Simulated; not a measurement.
## Clamped-ion strain scan in BaAlGeH

Method: DFT r2SCAN, scalar-relativistic, plane waves, PAW. The runs took a 500 eV cutoff, a Γ-centred 6×6×6 mesh and Gaussian smearing (0.05 eV). Spin–orbit coupling is left out, which matters for the heavy elements here. No spin polarisation. Energies are free energies at this smearing, counted from the undisturbed cell; pressure is positive in compression.

Zero of the scan (as given, not relaxed at this level; it stands at 0.3 GPa):

```yaml
crystal:
  lattice:
    - [4.34484, 0.00000, 0.00000]
    - [-2.17242, 3.76274, 0.00000]
    - [0.00000, 0.00000, 5.21606]
  atoms:
    - { symbol: Ba, position: [0.00000, 0.00000, 0.00000] }
    - { symbol: Al, position: [0.66667, 0.33333, 0.53950] }
    - { symbol: Ge, position: [0.33333, 0.66667, 0.45510] }
    - { symbol: H, position: [0.66667, 0.33333, 0.87030] }
```

The cell is strained by ε times the Voigt pattern (0, 1, 0, 0, 0, 0) (xx, yy, zz, yz, xz, xy; engineering shear) with fractional coordinates fixed.

```tsv
ε	ΔE (meV/atom)
-0.0200	4.5
-0.0150	2.6
-0.0100	1.3
-0.0050	0.4
0.0000	0.0
0.0050	0.0
0.0100	0.5
0.0150	1.4
0.0175	2.0
0.0200	2.8
```

Task: Predict the gap on the mesh (eV) at each point.

Result:
| ε | gap on the mesh (eV) |
| --- | --- |
| -0.0200 | 0.97 |
| -0.0150 | 1.00 |
| -0.0100 | 1.03 |
| -0.0050 | 1.06 |
| 0.0000 | 1.07 |
| 0.0050 | 1.05 |
| 0.0100 | 1.03 |
| 0.0150 | 1.02 |
| 0.0175 | 1.01 |
| 0.0200 | 1.00 |

Run times: 10 of the runs behind this (r2SCAN single point; inputs of 4 atoms) needed 15 to 36 s of wall time each (median 28 s), on one thread of Arm Neoverse V1. Launch command: `dft run input.yaml --threads 1 --pin off --max-ram 2560MiB --backend cpu --events-out ev --progress --plain --runs-dir out`. The hosts were shared, and the program was a development build.
